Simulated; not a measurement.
Computed with DFT PBE, scalar-relativistic, plane waves, PAW. Settings: cutoff 420 eV, Γ-centred meshes spaced at most about 0.3 Å⁻¹, and about 0.25 Å⁻¹ or finer for metals (2π included), Gaussian smearing. Spin is collinear in cells that carry moments; the others ran without spin or lost their moments.

These are static total energies at zero pressure.

Two relaxed structures of VAs₂:

A. (no moments)

Space group P4_2/mnm (No. 136). a = 6.152 Å, b = 6.152 Å, c = 3.114 Å, α = 90.00°, β = 90.00°, γ = 90.00°
```json
{"atom": "V", "site": "2a", "symmetry": "m.mm", "x": "0.0000", "y": "0.0000", "z": "0.0000"}
{"atom": "As", "site": "4f", "symmetry": "m.2m", "x": "0.2861", "y": "0.2861", "z": "0.0000"}
```

B. (parallel moments up to 0.4 μB)

Space group P4/mmm (No. 123). a = 3.130 Å, b = 3.130 Å, c = 5.361 Å, α = 90.00°, β = 90.00°, γ = 90.00°
| atom | site | symmetry | x | y | z |
| --- | --- | --- | --- | --- | --- |
| V | 1a | 4/mmm | 0.0000 | 0.0000 | 0.0000 |
| As | 2h | 4mm | 0.5000 | 0.5000 | 0.2603 |

**Question.** Which is lower in energy, and by how much?

**Answer.** B is lower, by 34 meV/atom. A has the rutile type, space group P4_2/mnm (No. 136), 19.6 Å³/atom and no gap on its mesh; B has space group P4/mmm (No. 123), 17.5 Å³/atom and no gap. Counting As atoms around V (those within 1.25 times the shortest such distance or 1.15 times the sum of covalent radii), A has V 6 and B has V 8. B holds As–As pairs (shortest 2.57 Å); in A the shortest As–As distance is 3.11 Å. Their magnetic states differ too, which can make part of the margin. The denser one is the lower, and pressure would at first widen the difference. In A, V has 6 As at 2.43–2.49 Å and 2 V at 3.11 Å; As is surrounded by 3 V at 2.43–2.49 Å. In B, V is surrounded by 8 As at 2.62 Å and 4 V at 3.13 Å; As is surrounded by 1 As at 2.57 Å, 4 V at 2.62 Å, 1 As at 2.79 Å and 4 As at 3.13 Å. Both come from invented guesses. The lowest form computed isn't among them: it has space group C2/m (No. 12), 16.2 Å³/atom, is reached from a Materials Project cell and lies 246 meV/atom below the best shown.

The magnetic state reached may not be the lowest. Cells relaxed within their symmetry can be saddle points. Some candidate types were left out of the draw beforehand, so a known form may be missing.
